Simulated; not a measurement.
Sb: the effect of functional

The system is Sb.

```
Sb
1.0
     3.16349    0.00000    0.00000
     0.00000    4.40473    0.00000
    -0.03943    0.00000    4.46383
Sb
2
Direct
  0.01139 0.25000 0.24117
  0.98861 0.75000 0.75883
```

This isn't the form of Sb at room conditions, which is rhombohedral.

The cell isn't the ideal one: volume scaled by 1.04.

Alike in all runs:

```yaml
Program: an electronic-structure code
Task: single point
Potentials_or_basis: all-electron LAPW, scalar-relativistic
Basis_error_allowed: 0.001 eV/atom
k_mesh: 9 × 6 × 6
Occupations: fermi-dirac, width 0.05 eV
Spin: no spin polarisation
```

Q: One run gave: pressure -5.0 GPa; largest force 0.06 eV/Å. Which functional did it use?
A. PBEsol
B. r2SCAN
C. LDA

A: C.

```tsv
functional	cutoff	pressure (GPa)	largest force (eV/Å)
LDA	198 eV (chosen from the basis error)	-5.0	0.06
PBEsol	198 eV (chosen from the basis error)	-4.0	0.04
r2SCAN	197 eV (chosen from the basis error)	-2.7	0.07
```

Wall-clock times with 2 atoms in the input: LDA single point, 34 s; PBEsol single point, 35 s; r2SCAN single point, 36 s. They ran on one thread of Intel Xeon at 2.7 GHz. Each time covers all that its run computed. The hosts were shared, so the times are rough. The program was a development build.
